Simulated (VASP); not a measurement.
HfSi2:

```
Hf Si
1.0
     1.83600   -7.28500    0.00000
     1.83600    7.28500    0.00000
     0.00000    0.00000    3.64100
Hf Si
2 4
Direct
  0.10600 0.89400 0.25000
  0.89400 0.10600 0.75000
  0.75000 0.25000 0.25000
  0.25000 0.75000 0.75000
  0.44100 0.55900 0.25000
  0.55900 0.44100 0.75000
```

* Program: VASP 6.6.1
* Task: relaxation of cell and atoms
* Functional: PBE
* Potentials or basis: VASP PAW PBE potentials, release 64 (Hf_pv, Si)
* Cutoff: 600 eV
* k mesh: 8 × 8 × 7
* Occupations: fermi-dirac, width 0.05 eV
* Spin: no spin polarisation

At the start: pressure 1.2 GPa; volume 16.23 Å³/atom.

Question: How do energy, volume and symmetry change on relaxing?

Answer: Over 11 steps the energy falls by 9.3 meV/atom and the volume is 16.39 Å³/atom (+1.0 %); space group Cmcm (No. 63, to 0.05 Å).

Step by step:
| step | energy change (eV) | largest force (eV/Å) | pressure (GPa) | volume (Å³) |
| --- | --- | --- | --- | --- |
| 1 | 0.0000 | 0.6728 | 1.24 | 97.40 |
| 2 | -0.0375 | 0.3332 | -1.36 | 99.17 |
| 3 | -0.0377 | 0.3086 | -1.54 | 99.30 |
| 4 | -0.0512 | 0.0310 | 0.54 | 97.84 |
| 5 | -0.0518 | 0.0347 | 0.16 | 98.09 |
| 6 | -0.0546 | 0.0614 | 0.11 | 98.18 |
| 7 | -0.0550 | 0.0982 | 0.10 | 98.22 |
| 8 | -0.0558 | 0.0430 | -0.08 | 98.39 |
| 9 | -0.0559 | 0.0154 | -0.17 | 98.48 |
| 10 | -0.0559 | 0.0203 | 0.21 | 98.24 |
| 11 | -0.0560 | 0.0072 | 0.02 | 98.36 |

Final structure:
```xyz
6
Lattice="1.8406 -7.2987 0.0000 1.8406 7.2987 0.0000 0.0000 0.0000 3.6608" Properties=species:S:1:pos:R:3 pbc="T T T"
Hf    1.8406    5.7585    0.9152
Hf    1.8406   -5.7585    2.7456
Si    1.8406   -3.6449    0.9152
Si    1.8406    3.6449    2.7456
Si    1.8406    0.7891    0.9152
Si    1.8406   -0.7891    2.7456
```

Run time: the PBE cell relaxation behind this (6 atoms in its input) took 24 min on one MPI rank of Intel Xeon Platinum 8259CL (Skylake/Cascade Lake). The command was `mpirun -np 1 vasp_std > vasp.out`. The host was shared with other jobs, which can slow a run.
